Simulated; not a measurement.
HgTe polymorphs, one row open

Theory: DFT PBE, scalar-relativistic, plane waves, PAW. Settings: cutoff 420 eV, Γ-centred meshes spaced at most about 0.3 Å⁻¹, and about 0.25 Å⁻¹ or finer for metals (2π included), Gaussian smearing. No spin polarisation.

Temperature and zero-point effects are left out. Rows are sorted by volume; energies count from the lowest form computed. Coordination counts Te atoms around Hg (those within 1.25 times the shortest such distance or 1.15 times the sum of covalent radii; the shortest distance is added where it is long for a bond; a slash parts the counts of unlike sites). The table shows 6 of 7 forms computed.

```csv
row,form,source,atoms,coordination,V (Å³/atom),gap on mesh (eV),ΔE (meV/atom)
1,"tetragonally distorted caesium chloride type, P4/mmm",invented,2,Hg 8 from 3.4 Å,28.1,0,381
2,"rock salt type, Fm-3m",COD,2,Hg 6,29.0,0,153
3,Cmcm,Materials Project,4,Hg 5,30.3,0,?
4,P6/mmm,invented,6,Hg 6/6 from 3.7 Å,34.4,0,402
5,"zinc blende type, F-43m",COD,2,Hg 4,36.8,0,0
6,"wurtzite type, P6_3mc",invented,4,Hg 4,36.9,0,8
```

The cell of row 3:

```xyz
4
Lattice="2.9664 -3.4784 0.0000 2.9664 3.4784 0.0000 0.0000 0.0000 5.8782" Properties=species:S:1:pos:R:3 pbc="T T T"
Hg    2.9664    1.1691    4.4086
Hg    2.9664   -1.1691    1.4695
Te    2.9664   -1.8836    4.4086
Te    2.9664    1.8836    1.4695
```

Problem. How far above the lowest form does the open row lie?

Solution. 165 meV/atom, which puts it above row 2 and below row 1. Counting Te atoms around Hg, row 3 has Hg 5 and the lowest form (row 5) has Hg 4.

The lowest form is a structure that the Crystallography Open Database (COD) lists.

The k mesh leaves some 4 meV/atom of noise in the energy of each metallic cell. Spin–orbit coupling, which can matter for Hg and Te, is left out. Cells relaxed within their symmetry can be saddle points. Some types were kept out of the candidates beforehand, so the set may lack a known form.

HgTe favours tetrahedral coordination because Hg 6s and 6p states form directional, largely covalent bonds with Te 5p. Wurtzite keeps the same nearest-neighbour bonding and changes only the stacking, so it costs just 8 meV/atom. Rock salt and Cmcm gain density but give up this bonding, at a cost of 153 and 165 meV/atom. Density alone does not set the order: P6/mmm is nearly as open as zinc blende yet lies highest, probably because its long Hg–Te contacts bond poorly.

The vanishing gap of zinc blende fits the known inverted semimetal, in which the Hg s-like level lies below the Te p-like states that meet at Γ. Compression should favour rock salt over zinc blende, as is known. Cmcm, which experiment finds at still higher pressure, is here both less dense and higher in energy than rock salt; its relaxation at zero pressure probably hides the advantage it gains when squeezed. The pressure sequence, including the known cinnabar-type intermediate, would need enthalpies of compressed cells.
